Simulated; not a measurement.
# CuO (P-1): a series of runs

Runs on CuO. Level: LDA. Tasks: single point, equation of state.

All numbers are computed with an electronic-structure code; they aren't measurements. Logs are shortened: lines on timing, memory, paths and dates and some standing lists are left out, and cuts for length are marked.

## 1. The crystal as given

The typed cell holds 4 atoms: a = 2.880 Å, b = 2.880 Å, c = 5.176 Å, α = 89.81°, β = 89.81°, γ = 89.22°.

The cell comes from a database or a generator and needn't be the stable form of this composition.

## 2. Single point, LDA, 10.09 Å³/atom (volume scaled by 0.94)

File input.yaml:

```yaml
crystal:
  lattice:
    - [2.8207191443, 0.0, 0.0]
    - [0.038275131, 2.8205021813, 0.0]
    - [0.0171382374, 0.0168928653, 5.0706699737]
  atoms:
    - { symbol: Cu, position: [0.0, 0.5, 0.0] }
    - { symbol: Cu, position: [0.5, 0.0, 0.5] }
    - { symbol: O, position: [0.99842397, 0.00167178, 0.7498871] }
    - { symbol: O, position: [0.00157603, 0.99832822, 0.2501129] }
kpoints:
  mp_grid: { grid: [9, 9, 5] }
scf:
  occupations: { method: fermi_dirac, width: 0.05 }
hamiltonian:
  xc: lda
  pseudopotentials: { kind: all_electron, lapw: { basis_error: 0.002 } }
output:
  forces: true
  stress: true
  eigenvalues: true
```

Potentials or basis: all-electron LAPW, scalar-relativistic.

The run is started by

```sh
> dft run input.yaml --threads 2 --pin off --max-ram 8192MiB --backend cpu --events-out ev --progress --plain --runs-dir out
```

What it wrote:

```text
Warning: RAYON_NUM_THREADS=2 ignored (pool sized by the plan → 2); use --threads N
LAPW: plane waves up to 10.645 Å⁻¹, error target 2.0e-3 eV per atom; small_component_spin mean_spin; O in spheres of 0.847 Å, 8 of its electrons in bands, Dirac shells []; Cu in spheres of 1.049 Å, 19 of its electrons in bands, Dirac shells [] (how accurate: hamiltonian.pseudopotentials.lapw.basis_error, Limitations)
Engine: dft, aarch64-unknown-linux-gnu
Pseudopotentials: kind: all_electron
Pseudopotential: Cu, LAPW, valence charge 19, lapw/all_electron/scalar/gaussian/Cu, Koelling and Harmon's equation, gaussian nucleus
Pseudopotential: O, LAPW, valence charge 8, lapw/all_electron/scalar/gaussian/O, Koelling and Harmon's equation, gaussian nucleus
Functional definition: SPW92
  exchange = slater_x
  correlation = pw_c
Crystal: 4 atoms, lattice volume = 40.341 Å³
Basis set: ecut = 431.76914796001574 eV, 817 PW (Γ), exchange–correlation at level 2
Bands: 33, of which v1, the nominal top of the filled ones, is band 27 counted from 1 (26 counted from 0)
Symmetry: 2 space group operations
Space group: P-1 (ITA 2), of the structure as read, at distance tolerance 3.4e-5 Å
k-points: 203 of 405
Non-local potential: Cu, projectors of the file, none
Non-local potential: O, projectors of the file, none
Initial density: superposition of atomic densities (chi_scale 0.1, normalization cell, long waves kept (reshape's long-wave potential 0.00 eV rms))
Initial wavefunctions: plane waves of lowest kinetic energy (no species holds an atomic orbital)
Functional: x = slater, c = lda
iter 1 solved again at ethr=2.13e-2 eV; its pass at ethr=1.00e-1 eV (dr2=1.15e1 eV) is discarded
SCF iter   1: F=—  HF=-94005.893644 eV  |F-HF|=—  |Δ(HF+E_count)|=         —  Δρ=1.65e-1  dr2=1.15e1  ethr=2.13e-2  ⟨swp⟩=2.0  Hψ=43925  notcnv=0
preconditioner: auto → Kerker (q_TF=auto, 2.864 Å⁻¹)  [metal: Δε(μ)=0.004 eV  Ē_g=12.478 eV  σ=0.050 eV  W_gap=0.02  n_scr=16 (ndim 8)  ℏωp=34.1 eV  f_vac=0.003  D(μ)=5.54/eV (n_scr^D=80)]
SCF iter   2: F=—  HF=-94006.716372 eV  |F-HF|=—  |Δ(HF+E_count)|=   8.23e-1  Δρ=9.00e-2  dr2=2.60e0  ethr=2.13e-2  ⟨swp⟩=2.9  Hψ=20819  notcnv=0
SCF iter   3: F=—  HF=-93999.995057 eV  |F-HF|=—  |Δ(HF+E_count)|=    6.72e0  Δρ=3.08e-2  dr2=5.15e-1  ethr=4.82e-3  ⟨swp⟩=3.0  Hψ=21999  notcnv=0
SCF iter   4: F=—  HF=-93999.800129 eV  |F-HF|=—  |Δ(HF+E_count)|=         —  Δρ=1.69e-2  dr2=1.69e-1  ethr=9.54e-4  ⟨swp⟩=2.0  Hψ=20416  notcnv=0
the basis was enlarged: its passes take 337.2 KiB over the memory plan, 2 of 2 planned eigensolver slots
SCF iter   5: F=—  HF=-93999.887100 eV  |F-HF|=—  |Δ(HF+E_count)|=   8.70e-2  Δρ=2.58e-2  dr2=6.37e-1  ethr=3.13e-4  ⟨swp⟩=2.0  Hψ=20487  notcnv=0  recentre
SCF iter   6: F=—  HF=-93999.761190 eV  |F-HF|=—  |Δ(HF+E_count)|=   1.26e-1  Δρ=6.38e-3  dr2=2.76e-2  ethr=3.13e-4  ⟨swp⟩=2.0  Hψ=19999  notcnv=0
iter 7 solved again at ethr=2.30e-6 eV; its pass at ethr=5.11e-5 eV (dr2=1.24e-3 eV) is discarded
SCF iter   7: F=—  HF=-93999.751113 eV  |F-HF|=—  |Δ(HF+E_count)|=   1.01e-2  Δρ=2.16e-3  dr2=1.24e-3  ethr=2.30e-6  ⟨swp⟩=2.0  Hψ=33118  notcnv=0
SCF iter   8: F=—  HF=-93999.750843 eV  |F-HF|=—  |Δ(HF+E_count)|=   2.70e-4  Δρ=9.85e-4  dr2=3.77e-4  ethr=2.29e-6  ⟨swp⟩=2.0  Hψ=19396  notcnv=0
SCF iter   9: F=—  HF=-93999.750798 eV  |F-HF|=—  |Δ(HF+E_count)|=   4.52e-5  Δρ=2.29e-4  dr2=2.34e-5  ethr=6.98e-7  ⟨swp⟩=2.0  Hψ=19396  notcnv=0
SCF iter  10: F=—  HF=-93999.750796 eV  |F-HF|=—  |Δ(HF+E_count)|=   1.34e-6  Δρ=5.36e-5  dr2=9.53e-7  ethr=4.34e-8  ⟨swp⟩=2.0  Hψ=19396  notcnv=0
SCF iter  11: F=—  HF=-93999.750796 eV  |F-HF|=—  |Δ(HF+E_count)|=   1.97e-7  Δρ=1.77e-5  dr2=1.28e-7  ethr=1.76e-9  ⟨swp⟩=2.0  Hψ=19396  notcnv=0
SCF iter  12: F=—  HF=-93999.750796 eV  |F-HF|=—  |Δ(HF+E_count)|=   1.16e-8  Δρ=1.27e-5  dr2=5.99e-8  ethr=2.37e-10  ⟨swp⟩=2.3  Hψ=19466  notcnv=0
SCF iter  13: F=-93999.750796 eV  HF=-93999.750796 eV  |F-HF|=1.72e-8  |Δ(HF+E_count)|=   2.71e-8  Δρ=4.90e-6  dr2=1.30e-8  ethr=1.11e-10  ⟨swp⟩=2.0  Hψ=19396  notcnv=0
SCF 1 converged in 13 iterations: F = -93999.750796 eV  dr2 = 1.30e-8
SCF converged after 13 iterations
Free energy (F): -93999.750796 eV
Harris-Foulkes:  -93999.750796 eV  (|F-HF|=1.72e-8)
Internal energy: -93999.731956 eV  (E = F + TS)
E sigma→0 (E₀):  -93999.741376 eV
Entropy (-TS):   -0.018840 eV (-4.710 meV/atom)
Fermi energy:    12.150200 eV
--- Per-component energies (eV) ---
  E_band       = -2837.608273
  E_kinetic    = 95496.097503
  E_xc         = -3977.802211
  E_electrostatic = -185518.027248  (all electrons and nuclei)
  E_smearing   = -0.018840  (= −TS)
  E_closure    = 0.000000  (closes the sum)
  E_atoms      = -93976.276714  (free atoms, spherical and without spin; not in F)
  Σ components = -93999.750796   (vs F -93999.750796, Δ=0.00e0)
  Basis errors (estimates in eV, not in F): energy 8.6e-4 per atom: plane waves 8.0e-4 (4.8e-4 summed), levels above the bands 8.0e-102, relativity 9.1e-9, radial functions 6.0e-5, core shells 1.6e-8; eigenvalues (radial functions only) 1.6e-5; not estimated: angular momenta, meshes, grids; target (lapw.basis_error) 2.0e-3; muffin-tin radii O 0.847 Å, Cu 1.049 Å
--- Forces (eV/Å), atoms counted from 1 ---
  atom   1  Cu     0.00000000     0.00000000     0.00000000
  atom   2  Cu     0.00000000     0.00000000     0.00000000
  atom   3  O      0.00333841    -0.00505256     0.01119155
  atom   4  O     -0.00333841     0.00505256    -0.01119155
  max |Σ_I F_I| component: 0.00e0 eV/Å
--- Stress (GPa, compression-positive) ---
        3.394348      -0.066298       0.002075
       -0.066298       3.332090       0.018665
        0.002075       0.018665       1.979896
  P = ⅓ Tr σ = 2.9021 GPa (29.021 kbar)
--- Band table (eV; the first three rows and the last of 203) ---
  k-point 0: bands = ["-490.8682", "-490.8682", "-100.0408", "-100.0366", "-57.9738", "-57.9689", "-57.9349", "-57.9249", "-57.6710", "-57.6679", "-8.2268", "-6.6724", "3.0106", "6.0552", "6.0857", "7.8427", "8.3193", "8.3414", "8.3467", "8.7042", "9.0992", "9.4468", "9.4585", "9.5057", "9.6025", "9.9514", "12.8561", "12.8921", "13.8142", "18.3078", "19.6928", "25.8755", "27.1089"]
  k-point 1: bands = ["-490.8682", "-490.8682", "-100.0408", "-100.0366", "-57.9738", "-57.9689", "-57.9342", "-57.9256", "-57.6710", "-57.6680", "-8.1055", "-6.8583", "3.4412", "6.0778", "6.1035", "7.6143", "8.0556", "8.1124", "8.1158", "8.3162", "9.3662", "9.5149", "9.5931", "9.8049", "9.8209", "9.8553", "12.6660", "12.6987", "14.3157", "17.4840", "20.8589", "25.9776", "26.6352"]
  k-point 2: bands = ["-490.8682", "-490.8682", "-100.0408", "-100.0366", "-57.9738", "-57.9689", "-57.9326", "-57.9272", "-57.6710", "-57.6680", "-7.7670", "-7.2966", "4.5866", "6.1200", "6.1275", "6.1332", "7.8546", "7.8554", "8.1410", "8.2709", "9.4995", "9.5390", "9.5687", "9.6529", "10.3515", "10.3619", "12.2882", "12.3055", "15.3335", "16.4046", "22.8236", "24.9438", "26.3028"]
  k-point 202: bands = ["-490.8682", "-490.8682", "-100.0395", "-100.0354", "-57.9938", "-57.9701", "-57.9298", "-57.9259", "-57.6841", "-57.6716", "-7.3152", "-6.5265", "4.3782", "4.5320", "5.7339", "6.0848", "7.2998", "7.5745", "8.6384", "9.1587", "9.2319", "9.4348", "9.6570", "9.8912", "10.1112", "10.4270", "12.0528", "12.6396", "15.9025", "17.8534", "20.1503", "23.0202", "23.9607"]
```

Run time: 76 s. Hardware: 2 threads of Arm Neoverse V1, shared host; peak memory 1.2 GiB.

Results:

| Property | Result |
| --- | --- |
| Free energy | -93999.7508 eV |
| Pressure | 2.9 GPa |
| Largest force | 0.013 eV/Å |
| Band gap on the k mesh | none (metal or under the smearing width) |

Caveat: the run has no spin polarisation; semilocal functionals often make such compounds metallic where correlation or magnetic order opens a gap, which also shifts bond lengths.

## 3. Single point, LDA, 10.30 Å³/atom (volume scaled by 0.96)

Edit input.yaml of step 2 so:

```diff
@@ -2,5 +2,5 @@
   lattice:
-    - [2.8207191443, 0.0, 0.0]
-    - [0.038275131, 2.8205021813, 0.0]
-    - [0.0171382374, 0.0168928653, 5.0706699737]
+    - [2.8405840181, 0.0, 0.0]
+    - [0.038544683, 2.8403655272, 0.0]
+    - [0.0172589332, 0.017011833, 5.1063800938]
   atoms:
```

Potentials or basis: all-electron LAPW, scalar-relativistic.

The run is started by

```sh
> dft run input.yaml --threads 2 --pin off --max-ram 8192MiB --backend cpu --events-out ev --progress --plain --runs-dir out
```

Run time: 72 s. Hardware: 2 threads of Arm Neoverse V1, shared host; peak memory 1.1 GiB.

Results (log left out):

* Free energy: -93999.7549 eV
* Pressure: -1.3 GPa
* Largest force: 0.013 eV/Å
* Band gap on the k mesh: none (metal or under the smearing width)

Caveat: the run has no spin polarisation; semilocal functionals often make such compounds metallic where correlation or magnetic order opens a gap, which also shifts bond lengths.

## 4. Single point, LDA, 10.51 Å³/atom (volume scaled by 0.98)

Edit input.yaml of step 3 so:

```diff
@@ -2,5 +2,5 @@
   lattice:
-    - [2.8405840181, 0.0, 0.0]
-    - [0.038544683, 2.8403655272, 0.0]
-    - [0.0172589332, 0.017011833, 5.1063800938]
+    - [2.8601748718, 0.0, 0.0]
+    - [0.0388105168, 2.859954874, 0.0]
+    - [0.0173779641, 0.0171291597, 5.1415976211]
   atoms:
```

The run is started by

```sh
> dft run input.yaml --threads 2 --pin off --max-ram 8192MiB --backend cpu --events-out ev --progress --plain --runs-dir out
```

Wall time 72 s (2 threads of Arm Neoverse V1, shared host); peak memory 1.1 GiB.

The run converged. Its results:

```yaml
Free_energy: -93999.7378 eV
Pressure: -5.0 GPa
Largest_force: 0.014 eV/Å
Band_gap_on_the_k_mesh: none (metal or under the smearing width)
```

Caveat: the run has no spin polarisation; semilocal functionals often make such compounds metallic where correlation or magnetic order opens a gap, which also shifts bond lengths.

## 5. Single point, LDA, 10.73 Å³/atom

Edit input.yaml of step 4 so:

```diff
@@ -2,5 +2,5 @@
   lattice:
-    - [2.8601748718, 0.0, 0.0]
-    - [0.0388105168, 2.859954874, 0.0]
-    - [0.0173779641, 0.0171291597, 5.1415976211]
+    - [2.8795009639, 0.0, 0.0]
+    - [0.039072758, 2.8792794796, 0.0]
+    - [0.0174953863, 0.0172449008, 5.1763391994]
   atoms:
```

The run is started by

```sh
> dft run input.yaml --threads 2 --pin off --max-ram 8192MiB --backend cpu --events-out ev --progress --plain --runs-dir out
```

It took 74 s on 2 threads of Arm Neoverse V1, shared host; peak memory 1.1 GiB.

The run converged. Its results:

```yaml
Free_energy: -93999.7019 eV
Pressure: -8.3 GPa
Largest_force: 0.015 eV/Å
Band_gap_on_the_k_mesh: none (metal or under the smearing width)
```

Caveat: the run has no spin polarisation; semilocal functionals often make such compounds metallic where correlation or magnetic order opens a gap, which also shifts bond lengths.

## 6. Single point, LDA, 10.94 Å³/atom (volume scaled by 1.02)

Edit input.yaml of step 5 so:

```diff
@@ -2,5 +2,5 @@
   lattice:
-    - [2.8795009639, 0.0, 0.0]
-    - [0.039072758, 2.8792794796, 0.0]
-    - [0.0174953863, 0.0172449008, 5.1763391994]
+    - [2.8985710625, 0.0, 0.0]
+    - [0.0393315255, 2.8983481113, 0.0]
+    - [0.0176112532, 0.0173591088, 5.2106205905]
   atoms:
```

Potentials or basis: all-electron LAPW, scalar-relativistic.

The run is started by

```sh
> dft run input.yaml --threads 2 --pin off --max-ram 8192MiB --backend cpu --events-out ev --progress --plain --runs-dir out
```

It took 58 s on 2 threads of Arm Neoverse V1, shared host; peak memory 1.2 GiB.

The run converged. Its results:

- Free energy: -93999.6493 eV
- Pressure: -11.3 GPa
- Largest force: 0.016 eV/Å
- Band gap on the k mesh: none (metal or under the smearing width)

Caveat: the run has no spin polarisation; semilocal functionals often make such compounds metallic where correlation or magnetic order opens a gap, which also shifts bond lengths.

## 7. Single point, LDA, 11.16 Å³/atom (volume scaled by 1.04)

Edit input.yaml of step 6 so:

```diff
@@ -2,5 +2,5 @@
   lattice:
-    - [2.8985710625, 0.0, 0.0]
-    - [0.0393315255, 2.8983481113, 0.0]
-    - [0.0176112532, 0.0173591088, 5.2106205905]
+    - [2.9173934799, 0.0, 0.0]
+    - [0.0395869322, 2.917169081, 0.0]
+    - [0.0177256152, 0.0174718334, 5.2444567372]
   atoms:
```

The run is started by

```sh
> dft run input.yaml --threads 2 --pin off --max-ram 8192MiB --backend cpu --events-out ev --progress --plain --runs-dir out
```

Run time: 62 s. Hardware: 2 threads of Arm Neoverse V1, shared host; peak memory 1.2 GiB.

Results (log left out):

- Free energy: -93999.5818 eV
- Pressure: -13.9 GPa
- Largest force: 0.017 eV/Å
- Band gap on the k mesh: none (metal or under the smearing width)

Caveat: the run has no spin polarisation; semilocal functionals often make such compounds metallic where correlation or magnetic order opens a gap, which also shifts bond lengths.

## 8. Single point, LDA, 11.37 Å³/atom (volume scaled by 1.06)

Edit input.yaml of step 7 so:

```diff
@@ -2,5 +2,5 @@
   lattice:
-    - [2.9173934799, 0.0, 0.0]
-    - [0.0395869322, 2.917169081, 0.0]
-    - [0.0177256152, 0.0174718334, 5.2444567372]
+    - [2.935976105, 0.0, 0.0]
+    - [0.0398390851, 2.9357502767, 0.0]
+    - [0.0178385202, 0.017583122, 5.2778618209]
   atoms:
```

The run is started by

```sh
> dft run input.yaml --threads 2 --pin off --max-ram 8192MiB --backend cpu --events-out ev --progress --plain --runs-dir out
```

Run time: 61 s. Hardware: 2 threads of Arm Neoverse V1, shared host; peak memory 1.2 GiB.

The run converged. Its results:

- Free energy: -93999.5013 eV
- Pressure: -16.2 GPa
- Largest force: 0.017 eV/Å
- Band gap on the k mesh: none (metal or under the smearing width)

Caveat: the run has no spin polarisation; semilocal functionals often make such compounds metallic where correlation or magnetic order opens a gap, which also shifts bond lengths.

## 9. Equation of state, LDA

Potentials or basis: all-electron LAPW, scalar-relativistic.

No new run: the results of the series are fitted here.

What came out:

| Quantity | Value |
| --- | --- |
| Equilibrium volume | 10.23 Å³/atom |
| Bulk modulus at fixed shape and positions | 196 GPa |
| Pressure derivative of the bulk modulus | 4.7 |

Energy against volume, from the lowest point:
```csv
volume (Å³/atom),energy (meV/atom)
10.085,1.02
10.300,0.00
10.515,4.28
10.729,13.25
10.944,26.40
11.158,43.26
11.373,63.40
```

Caveat: the cell was scaled at fixed shape and fractional positions, which overstates the stiffness of a crystal with free parameters, most of all of layers and chains; the run has no spin polarisation.
